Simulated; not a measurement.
# SiTe2 (P-3m1) in the unnamed code: band structure with HSE06

Aim: the band structure of SiTe2 with HSE06.

All numbers are computed with the unnamed code; they aren't measurements. Logs are shortened: lines on timing, memory, paths and dates and some standing lists are left out, and cuts for length are marked.

**1. The crystal as given**

Symmetry: P-3m1, No. 164, trigonal system. Conventional cell: a = 3.800 Å, b = 3.800 Å, c = 7.079 Å, α = 90.00°, β = 90.00°, γ = 120.00°. Around Te (site symmetry 3m) lie 3 Si at 2.72 Å. Si (site symmetry -3m) is surrounded by 6 Te at 2.72 Å.

The cell comes from a database or a generator and needn't be the stable form of this composition.

**2. Band structure, HSE06**

input reads:

```
crystal:
  lattice:
    - [3.8004703723, 0.0, 0.0]
    - [-1.9002351861, 3.2913038887, 0.0]
    - [0.0, 0.0, 7.0790864]
  atoms:
    - { symbol: Te, position: [0.6666666667, 0.3333333333, 0.2265916] }
    - { symbol: Te, position: [0.3333333333, 0.6666666667, 0.7734084] }
    - { symbol: Si, position: [0.0, 0.0, 0.0] }
hamiltonian:
  xc: hse06
  pseudopotentials: { kind: paw }
kpoints:
  mp_grid: { grid: [6, 6, 4] }
  band_path:
    path:
      - [[0.0, 0.0, 0.0], [0.5, 0.0, 0.0], [0.3333333333, 0.3333333333, 0.0], [0.0, 0.0, 0.0], [0.0, 0.0, 0.5], [0.5, 0.0, 0.5], [0.3333333333, 0.3333333333, 0.5], [0.0, 0.0, 0.5]]
      - [[0.5, 0.0, 0.5], [0.5, 0.0, 0.0]]
      - [[0.3333333333, 0.3333333333, 0.0], [0.3333333333, 0.3333333333, 0.5]]
    npoints: 4
scf:
  occupations: { method: fermi_dirac, width: 0.05 }
  n_extra_bands: 7
output:
  forces: true
  stress: true
  eigenvalues: true
  fatbands: false
```

Potentials or basis: unnamed-code PAW.

Standard output:

```text
Warning: output.stress: scf.convergence.dr2_threshold = 1e-7 eV (the SCF's general default) is looser than the 3e-10 eV advised for a printed stress (1e-10 eV for each atom of the cell: 3). What an SCF threshold leaves in a stress goes as its square root, and in the free energy as the threshold itself, and one threshold admits the most on a small cell: of the crystals measured, under no hybrid functional and no lock of the moments, on runs that ended without the residual-converged pass, on stresses that held no estimate of that error, the worst erred by over 100 MPa in a component at 1e-7 eV an atom and by under 5 at 1e-10. Set scf.convergence.dr2_threshold to 3e-10 eV or tighter. The threshold is an SCF's pass mark: one that does not reach it within its budget of iterations ends unconverged, or closes short of it on a stop that the run arms, and scf.convergence.dr2_threshold's page says what that costs each kind of run
Warning: output.stress: scf.exx.energy_threshold = 1e-6 eV is looser than the 3e-8 eV advised for a stress under a hybrid functional (1e-8 eV for each atom of the cell: 3). Every SCF of the exchange loop can meet its threshold on dr2 while the loop round them stops early: no threshold on dr2 bounds what that leaves in the stress. Set scf.exx.energy_threshold to 3e-8 eV or tighter. The threshold is the loop's pass mark: a loop that does not reach it within its budget of cycles ends unconverged, and scf.exx.energy_threshold's page has the law
scf.n_extra_bands = 7 over 18 filled bands (N_el = 36.0): the run solves 25 bands
GPUs: using 1 of 1 available (devices: 1).
Engine: dft, x86_64-unknown-linux-gnu
Pseudopotentials: kind: paw
Pseudopotential: Te, paw, valence charge 16, recommended cutoff 420 eV (normal), Te.paw
Pseudopotential: Si, paw, valence charge 4, recommended cutoff 420 eV (normal), Si.paw
Functional definition: HSE06
  parameter a = 0.25
  parameter omega = 0.11/bohr
  exchange = pbe_x - a*pbe_x_sr(omega) + a*exact_x_sr(omega)
  correlation = pbe_c
device memory: the entry about to start is reckoned to put 0.8 GiB on a device that reports 66.0 GiB free (of which the cap on the GPU budget leaves the run 18.0 GiB)
GPU FFT provider: cuFFT
GPU libraries: cuBLAS 13.8.2, cuFFT 12.4.0, cuSOLVER 12.3.4
Crystal: 3 atoms, lattice volume = 88.549 Å³
Basis set: ecut = 420 eV, 1739 PW (Γ), exchange–correlation on 54×54×96 points (8 copies of the dense FFT grid, shifted against one another)
Bands: 25, of which v1, the nominal top of the filled ones, is band 18 counted from 1 (17 counted from 0)
Symmetry: 12 space group operations
Space group: P-3m1 (ITA 164), of the structure as read, at distance tolerance 4.5e-5 Å
k-points: 24 of 144
Non-local potential: Te, projectors of the file, l = 0: 2, l = 1: 2, l = 2: 2, l = 3: 2
Non-local potential: Si, projectors of the file, l = 0: 2, l = 1: 2, l = 2: 2
PAW form: soft (Blöchl's): semilocal exchange-correlation on the pseudo side does not see the compensation charge
PAW frozen core: Te, regenerated for the run's functional, and the local potential with it (the file was generated under x = pbe(κ = 0.804, μ = 0.2195149727645171), c = pbe(β = 0.06672455060314922))
PAW frozen core: Si, regenerated for the run's functional, and the local potential with it (the file was generated under x = pbe(κ = 0.804, μ = 0.2195149727645171), c = pbe(β = 0.06672455060314922))
PAW one-centre angular grid: Te, 590 points (default); XC on 64 Gauss nodes
PAW one-centre angular grid: Si, 110 points (default); XC on 64 Gauss nodes
Initial density: superposition of atomic densities (neutral atoms: chi_scale 0, normalization atom), corrected by the library's trained network
Initial wavefunctions: pseudopotential atomic-orbital guess
GPU buffer pool allocated for 34992 grid points (all kernels)
GPU transforms: local potential and band sums: pruned to the plane-wave sphere, on 25×25×48
Functional: x = pbe(κ = 0.804, μ = 0.2195149727645171), c = pbe(β = 0.06672455060314922), warm-up for x = pbe(κ = 0.804, μ = 0.2195149727645171) + 0.25 (exact − pbe) at short range (hse, ω = 0.20786987370883472 Å⁻¹), c = pbe(β = 0.06672455060314922); HSE06 as pw.x's `hse` composes it (authors' and Libxc's form: `xc: wpbeh`)
SCF iter   1: F=—  HF=-14595.592819 eV  |F-HF|=—  |Δ(HF+E_count)|=         —  Δρ=1.91e-3  dr2=4.09e-3  ethr=1.77e-3  ⟨swp⟩=12.0  Hψ=2729  notcnv=0
preconditioner: auto → none  [insulator: Δε(μ)=0.123 eV  Ē_g=9.961 eV  σ=0.050 eV  W_gap=0.51  n_scr=22 (ndim 8)  ℏωp=15.8 eV  f_vac=0.057  D(μ)=1.90/eV (n_scr^D=10)]
SCF iter   2: F=—  HF=-14595.593962 eV  |F-HF|=—  |Δ(HF+E_count)|=   1.14e-3  Δρ=9.00e-4  dr2=1.33e-3  ethr=1.14e-5  ⟨swp⟩=5.5  Hψ=1791  notcnv=0  defer=18
preconditioner: auto → Kerker (q_TF=auto, 2.348 Å⁻¹)  [metal: Δε(μ)=0.114 eV  Ē_g=9.963 eV  σ=0.050 eV  W_gap=0.49  n_scr=22 (ndim 8)  ℏωp=15.8 eV  f_vac=0.056  D(μ)=1.93/eV (n_scr^D=10)]
SCF iter   3: F=—  HF=-14595.594045 eV  |F-HF|=—  |Δ(HF+E_count)|=   8.34e-5  Δρ=6.01e-4  dr2=4.77e-4  ethr=3.70e-6  ⟨swp⟩=2.7  Hψ=1073  notcnv=0  defer=7
iter 4 solved again at ethr=4.97e-8 eV; its pass at ethr=1.32e-6 eV (dr2=1.79e-5 eV) is discarded
SCF iter   4: F=—  HF=-14595.594208 eV  |F-HF|=—  |Δ(HF+E_count)|=   1.62e-4  Δρ=1.04e-4  dr2=1.65e-5  ethr=4.97e-8  ⟨swp⟩=3.1  Hψ=2438  notcnv=0  defer=1
[... 27 lines left out ...]
SCF 2 stopped early in 7 iterations: F = -14604.824085 eV  dr2 = 2.68e-6
  Residual-converged pass: ⟨swp⟩=4.0  Hψ=1669  notcnv=0  max |occ|·‖R‖ = 6.4e-6 eV (tolerance 6.7e-6 eV)  dr2=2.67e-6  dr2_onsite=7.45e-8  max |Δocc| = 1.8e-9
hybrid outer 1: dexx = +1.240e-2 eV, tail = 1.22e-4 eV
GPU FFT provider: cuFFT
GPU libraries: cuBLAS 13.8.2, cuFFT 12.4.0, cuSOLVER 12.3.4
GPU buffer pool allocated for 34992 grid points (all kernels)
GPU transforms: local potential and band sums: pruned to the plane-wave sphere, on 25×25×48
Exchange kernel: α = 0.2500, screened, ω = 0.2079 Å⁻¹, Wigner–Seitz truncation, v(0) = 1046.6155 eV·Å³, q-mesh 6×6×4, nearest image of the exchange supercell L = 22.80 Å, pair-density grid 15×15×30, without the augmentation charges, whose exchange is taken in its separable form by FFT convolution over the k-point mesh (sized by the pseudopotential files, 24×24×48 at the most), smooth part of the exact exchange by density-matrix convolution in up to 4.56 GiB of GPU memory as planned if the GPU has room (build and FFT work areas not counted)
Frozen-core exchange: fock
SCF iter   1: F=—  HF=-14604.824338 eV  |F-HF|=—  |Δ(HF+E_count)|=         —  Δρ=4.39e-5  dr2=2.95e-6  ethr=1.70e-6  ⟨swp⟩=3.8  Hψ=1263  notcnv=0
preconditioner: auto → Kerker (q_TF=auto, 2.348 Å⁻¹)  [metal: Δε(μ)=0.072 eV  Ē_g=11.201 eV  σ=0.050 eV  W_gap=0.34  n_scr=22 (ndim 8)  ℏωp=15.8 eV  f_vac=0.058  D(μ)=1.65/eV (n_scr^D=4)]
SCF iter   2: F=—  HF=-14604.824337 eV  |F-HF|=—  |Δ(HF+E_count)|=   3.97e-7  Δρ=1.56e-5  dr2=4.68e-7  ethr=7.55e-9  ⟨swp⟩=3.8  Hψ=1348  notcnv=0
SCF iter   3: F=—  HF=-14604.824338 eV  |F-HF|=—  |Δ(HF+E_count)|=   8.25e-7  Δρ=7.75e-6  dr2=1.04e-7  ethr=8.09e-10  ⟨swp⟩=5.2  Hψ=1433  notcnv=0  defer=3
SCF iter   4: F=—  HF=-14604.824338 eV  |F-HF|=—  |Δ(HF+E_count)|=   4.52e-9  Δρ=3.03e-6  dr2=3.86e-8  ethr=2.27e-10  ⟨swp⟩=3.2  Hψ=1274  notcnv=0
SCF iter   5: F=—  HF=-14604.824338 eV  |F-HF|=—  |Δ(HF+E_count)|=   3.51e-8  Δρ=1.96e-6  dr2=9.06e-9  ethr=9.48e-11  ⟨swp⟩=4.8  Hψ=1432  notcnv=0  defer=14
SCF iter   6: F=—  HF=-14604.824338 eV  |F-HF|=—  |Δ(HF+E_count)|=  9.60e-10  Δρ=9.27e-7  dr2=2.37e-9  ethr=2.15e-11  ⟨swp⟩=3.8  Hψ=1168  notcnv=0  defer=3
SCF iter   7: F=—  HF=-14604.824338 eV  |F-HF|=—  |Δ(HF+E_count)|=   1.59e-9  Δρ=3.87e-7  dr2=3.50e-10  ethr=5.76e-12  ⟨swp⟩=4.6  Hψ=1301  notcnv=0  defer=12
SCF iter   8: F=-14604.824338 eV  HF=-14604.824338 eV  |F-HF|=3.64e-12  |Δ(HF+E_count)|=  5.09e-11  Δρ=9.60e-8  dr2=2.58e-11  ethr=1.00e-12  ⟨swp⟩=2.8  Hψ=1062  notcnv=0
SCF 3 converged in 8 iterations: F = -14604.824338 eV  dr2 = 2.58e-11
  Residual-converged pass: ⟨swp⟩=4.0  Hψ=1472  notcnv=0  max |occ|·‖R‖ = 2.7e-7 eV (tolerance 2.7e-7 eV)  dr2=2.41e-11  dr2_onsite=1.35e-12  max |Δocc| = 1.4e-12
hybrid outer 2: dexx = +1.302e-6 eV, tail = 1.67e-8 eV, Δε = 2.21e-3 eV (about 6.62e-5 eV left of the loop's levels), ΔF = 7.94e-5 eV/Å (tail 3.16e-5)
device memory: the entry about to start is reckoned to put 0.5 GiB on a device that reports 63.3 GiB free (of which the cap on the GPU budget leaves the run 18.0 GiB)
NSCF: frozen V_eff on 39 k-points, pencils in batches of 32, up to order 112
hybrid SCF converged: 2 outer / 15 inner (+10 warm-up), last move |dexx| = 1.30e-6 eV, tail = 1.67e-8 eV
Stability not checked: this state was not tested for a lower state beside it, because the functional holds exact exchange (a hybrid, or Hartree-Fock), whose exchange loop this test does not read (fock_operator; see scf.lower_state_search)
Free energy (F): -14604.824338 eV
Frozen-core exchange: fock
Harris-Foulkes:  -14604.824338 eV  (|F-HF|=3.64e-12)
Internal energy: -14604.811732 eV  (E = F + TS)
E sigma→0 (E₀):  -14604.818035 eV
Entropy (-TS):   -0.012607 eV (-4.202 meV/atom)
Fermi energy:    7.622861 eV
--- Per-component energies (eV) ---
  E_band       = -605.468283
  E_kinetic    = 401.163841
  E_local      = -2890.247418  (includes V_loc(G=0)·N_el)
  E_nonlocal   = -599.895249
  E_hartree    = 1785.979988
  E_xc         = -245.426213
  E_vxc        = -205.991884  (∫ρ·V_xc dr)
  E_exx        = -95.708752  (= α·E_x^exact, valence–valence)
  E_paw        = -9809.154193  (= ΣΔE_a)
  E_vpaw       = -691.040214  (= ΣTr[D̂ρ^β])
  E_aug_tail   = -0.000408  (compensation charges beyond the density's cutoff)
  E_ewald      = -3151.102793
  E_core_change = -0.420535  (= ΣΔE_core)
  E_smearing   = -0.012607  (= −TS)
  E_closure    = 0.000000  (closes the sum)
  Σ components = -14604.824338   (vs F -14604.824338, Δ=1.82e-12)
--- Forces (eV/Å), atoms counted from 1 ---
  atom   1  Te    -0.00000000     0.00000000    -0.28002864
  atom   2  Te     0.00000000    -0.00000000     0.28002864
  atom   3  Si     0.00000000    -0.00000000     0.00000000
  max |Σ_I F_I| component: 1.11e-16 eV/Å
--- Stress (GPa, compression-positive) ---
       -1.216884      -0.000000      -0.000000
       -0.000000      -1.216884      -0.000000
       -0.000000      -0.000000      -1.367814
  P = ⅓ Tr σ = -1.2672 GPa (-12.672 kbar)
--- Band table (eV; the first three rows and the last of 24) ---
  k-point 0: bands = ["-31.6418", "-31.6418", "-31.6413", "-31.6413", "-31.5910", "-31.5910", "-31.5882", "-31.5882", "-31.5739", "-31.5720", "-7.3795", "-5.1430", "0.3912", "6.2940", "6.7188", "6.7188", "7.3929", "7.3929", "8.9666", "11.2680", "11.4406", "11.4406", "13.0221", "14.9223", "14.9223"]
  k-point 1: bands = ["-31.6418", "-31.6418", "-31.6413", "-31.6413", "-31.5908", "-31.5908", "-31.5883", "-31.5883", "-31.5738", "-31.5721", "-7.3462", "-5.2447", "0.7438", "5.4014", "6.7070", "6.7070", "7.4216", "7.4216", "9.4606", "11.1766", "11.3657", "11.3657", "13.8586", "14.8499", "14.8499"]
  k-point 2: bands = ["-31.6418", "-31.6418", "-31.6413", "-31.6413", "-31.5907", "-31.5907", "-31.5884", "-31.5884", "-31.5735", "-31.5724", "-7.3106", "-5.3449", "1.1790", "4.6017", "6.6960", "6.6960", "7.4499", "7.4499", "9.7662", "11.1065", "11.2931", "11.2931", "14.7828", "14.7828", "15.3022"]
  k-point 23: bands = ["-31.6372", "-31.6366", "-31.6359", "-31.6359", "-31.5943", "-31.5923", "-31.5923", "-31.5900", "-31.5677", "-31.5677", "-4.1608", "-4.1608", "-1.6146", "2.3542", "2.3542", "2.6161", "6.2638", "6.2638", "8.9720", "11.5513", "11.5513", "12.1313", "15.4099", "15.4099", "16.0411"]
```

Run time: 87 s. Hardware: 1 × NVIDIA H100 80GB HBM3 with 2 threads of AMD EPYC 7R13 (Zen 3), shared host; peak memory 2.7 GiB.

What came out:

```yaml
Free_energy: -14604.8243 eV
Pressure: -1.3 GPa
Largest_force: 0.280 eV/Å
Band_gap_on_the_k_mesh: none (metal or under the smearing width)
```

Forces on the atoms (eV/Å):
```
Te   0.000  0.000 -0.280
Te   0.000  0.000  0.280
Si   0.000  0.000  0.000
```

Levels at the corners of the path, in eV from the Fermi level:
```csv
point,band 15,band 16,band 17,band 18,band 19,band 20,band 21,band 22
Γ,-0.90,-0.90,-0.23,-0.23,1.34,3.65,3.82,3.82
M,-3.76,-3.34,-2.01,-0.68,-0.09,3.31,4.40,4.83
K,-5.00,-4.87,-2.09,-2.09,0.59,5.49,5.49,6.10
Γ,-0.90,-0.90,-0.23,-0.23,1.34,3.65,3.82,3.82
A,-0.93,-0.93,-0.17,-0.17,2.14,3.48,3.67,3.67
L,-3.28,-3.13,-1.56,-0.85,-0.56,3.09,4.02,4.49
H,-5.27,-5.01,-1.36,-1.36,1.35,3.93,3.93,4.51
A,-0.93,-0.93,-0.17,-0.17,2.14,3.48,3.67,3.67
L,-3.28,-3.13,-1.56,-0.85,-0.56,3.09,4.02,4.49
M,-3.76,-3.34,-2.01,-0.68,-0.09,3.31,4.40,4.83
K,-5.00,-4.87,-2.09,-2.09,0.59,5.49,5.49,6.10
H,-5.27,-5.01,-1.36,-1.36,1.35,3.93,3.93,4.51
```

Caveat: spin-orbit coupling is left out, which moves the levels of the heavy elements; this functional lacks dispersion, which binds the layers, so the pressure and a relaxed spacing across them are unreliable; the PAW data sets come from PBE, with cores solved anew for the run's functional, which leaves a small shift of forces and pressure; the thresholds are loose for stress.
